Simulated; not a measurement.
# CuO (Tenorite) (C2/c): further runs, part 2 of 2

**4. Relaxation of cell and atoms, PBEsol, target pressure 10 GPa, at which the enthalpy is minimised**

Input file input.yaml:

```yaml
crystal:
  lattice:
    - [2.34185, -1.7113, 0.0]
    - [2.34185, 1.7113, 0.0]
    - [-0.8500274268, 0.0, 5.0578693947]
  atoms:
    - { symbol: Cu, position: [0.5, 0.0, 0.5] }
    - { symbol: Cu, position: [0.0, 0.5, 0.0] }
    - { symbol: O, position: [0.4184, 0.5816, 0.75] }
    - { symbol: O, position: [0.5816, 0.4184, 0.25] }
kpoints:
  mp_grid: { grid: [10, 10, 5] }
scf:
  occupations: { method: fermi_dirac, width: 0.05 }
hamiltonian:
  xc: pbesol
  pseudopotentials: { kind: all_electron, lapw: { basis_error: 0.002 } }
output:
  forces: true
  stress: true
relax:
  f_tol: 0.005
  max_steps: 60
  cell: { p_target: 10 }
```

Potentials or basis: all-electron LAPW, scalar-relativistic.

The run is started by

```console
$ dft run input.yaml --threads 2 --pin off --max-ram 8192MiB --backend cpu --events-out ev --progress --plain --runs-dir out
```

Output:

```text
Warning: RAYON_NUM_THREADS=2 ignored (pool sized by the plan → 2); use --threads N
The last accepted step is kept in <dir> (removed where the run ends without a failure and the disk answers)
LAPW: plane waves up to 10.669 Å⁻¹, error target 2.0e-3 eV per atom; small_component_spin mean_spin; O in spheres of 0.845 Å, 8 of its electrons in bands, Dirac shells []; Cu in spheres of 1.047 Å, 19 of its electrons in bands, Dirac shells [] (how accurate: hamiltonian.pseudopotentials.lapw.basis_error, Limitations)
Engine: dft, aarch64-unknown-linux-gnu
Pseudopotentials: kind: all_electron
Pseudopotential: Cu, LAPW, valence charge 19, lapw/all_electron/scalar/gaussian/Cu, Koelling and Harmon's equation, gaussian nucleus
Pseudopotential: O, LAPW, valence charge 8, lapw/all_electron/scalar/gaussian/O, Koelling and Harmon's equation, gaussian nucleus
Functional definition: PBEsol
  exchange = pbesol_x
  correlation = pbesol_c
Crystal: 4 atoms, lattice volume = 40.540 Å³
Basis set: ecut = 433.6999217937276 eV, 833 PW (Γ), exchange–correlation at level 2
Bands: 33, of which v1, the nominal top of the filled ones, is band 27 counted from 1 (26 counted from 0)
Symmetry: 4 space group operations
Space group: C2/c (ITA 15), of the structure as read, at distance tolerance 3.4e-5 Å
[... 129 lines left out ...]
  Basis errors (estimates in eV, not in F): energy 8.8e-4 per atom: plane waves 8.0e-4 (4.8e-4 summed), levels above the bands 4.1e-92, relativity 8.2e-8, radial functions 7.3e-5, core shells 2.7e-8; eigenvalues (radial functions only) 1.2e-5; not estimated: angular momenta, meshes, grids; target (lapw.basis_error) 2.0e-3; muffin-tin radii O 0.828 Å, Cu 1.026 Å
--- Forces (eV/Å), atoms counted from 1 ---
  atom   1  Cu    -0.00000000     0.00000000     0.00000000
  atom   2  Cu     0.00000000    -0.00000000     0.00000000
  atom   3  O      0.00000000    -0.00078858    -0.00000000
  atom   4  O      0.00000000     0.00078858     0.00000000
  max |Σ_I F_I| component: 4.93e-31 eV/Å
--- Stress (GPa, compression-positive) ---
        9.971145      -0.000000      -0.005801
       -0.000000      10.027173      -0.000000
       -0.005801      -0.000000      10.002764
  P = ⅓ Tr σ = 10.0004 GPa (100.004 kbar)
--- Relaxed structure (7 steps of the walk, 7 accepted, 1 SCFs on fresh bases) ---
  F+E_penalty+E_count = -94076.54337739 eV   max|allowed force component| = 7.886e-4 eV/Å   (the final SCF, on the basis selected at the relaxed cell)
  cell:  # Å, volume = 38.1735 Å³
    - [2.2588391405804984, -1.71164154800971, -0.03402313965555867]
    - [2.2588391405804984, 1.71164154800971, -0.034023139655558685]
    - [-0.8933790887538565, -2.392453539463441e-17, 4.950122866011712]
  atoms:
    - { symbol: Cu, position: [0.5, 4.163336342344337e-17, 0.5] }
    - { symbol: Cu, position: [3.957337929572091e-17, 0.5, 4.336808689942018e-19] }
    - { symbol: O, position: [0.420186038467663, 0.5798139615323372, 0.7500000000000001] }
    - { symbol: O, position: [0.5798139615323371, 0.4201860384676629, 0.25] }
```

It took 3.7 min on 2 threads of Arm Neoverse V2, shared host; peak memory 0.9 GiB.

What came out:

```
Free energy                                            : -94076.5434 eV
Relaxed volume                                         : 9.54 Å³/atom
Relaxed cell                                           : a = 2.834 Å, b = 2.834 Å, c = 5.030 Å, α = 98.82°, β = 98.82°, γ = 74.30°
Space group after relaxing (to 0.05 Å)                 : C2/c (No. 15)
Energy change on relaxing (the enthalpy is what falls) : +8.8 meV/atom
Ionic steps                                            : 8
Pressure after relaxing                                : 10.0 GPa
```

Step by step:
```
step  energy change (eV)  largest force (eV/Å)  volume (Å³)
   1              0.0000                0.3583        40.54
   2              0.0132                0.2317        38.94
   3              0.0679                0.0505        37.71
   4              0.0563                0.0275        37.87
   5              0.0385                0.0115        38.13
   6              0.0371                0.0051        38.15
   7              0.0354                0.0008        38.17
   8              0.0353                0.0008        38.17
```

Final structure:
```
CELL_PARAMETERS angstrom
2.25884 -1.71164 -0.03402
2.25884 1.71164 -0.03402
-0.89338 0.00000 4.95012
ATOMIC_POSITIONS crystal
Cu 0.50000 0.00000 0.50000
Cu 0.00000 0.50000 0.00000
O 0.42019 0.57981 0.75000
O 0.57981 0.42019 0.25000
```

Caveat: the run has no spin polarisation.

**5. The reference run**

An earlier run on the cell as given: functional PBEsol; potentials or basis all-electron LAPW, scalar-relativistic; cutoff 439 eV (chosen from the basis error); basis error allowed 0.001 eV/atom; k mesh 10 × 10 × 5; occupations fermi-dirac, width 0.05 eV; no spin polarisation.

- Pressure: -2.7 GPa
- Largest force: 0.358 eV/Å
- Band gap on the k mesh: none (metal or under the smearing width)
- Loewdin charges: Cu +1.01; O -0.89 e

**6. Summary**

```tsv
task	cell	cutoff (eV)	basis error allowed	gap on the mesh (eV)	pressure (GPa)
relaxation of cell and atoms	relaxed	-	0.002 eV/atom	none	0.0
relaxation of cell and atoms	relaxed to 5 GPa	-	0.002 eV/atom	-	5.0
relaxation of cell and atoms	relaxed to 10 GPa	-	0.002 eV/atom	-	10.0
single point	as given	439	0.001 eV/atom	none	-2.7
```

Alike in all rows: level PBEsol; potentials or basis all-electron LAPW, scalar-relativistic; no spin polarisation; k mesh 10 × 10 × 5; smearing fermi-dirac 0.05 eV.

Caveats: the run has no spin polarisation; semilocal functionals often make such compounds metallic where correlation or magnetic order opens a gap, which also shifts bond lengths (some runs).

Compare energies only between runs with the same functional and basis.
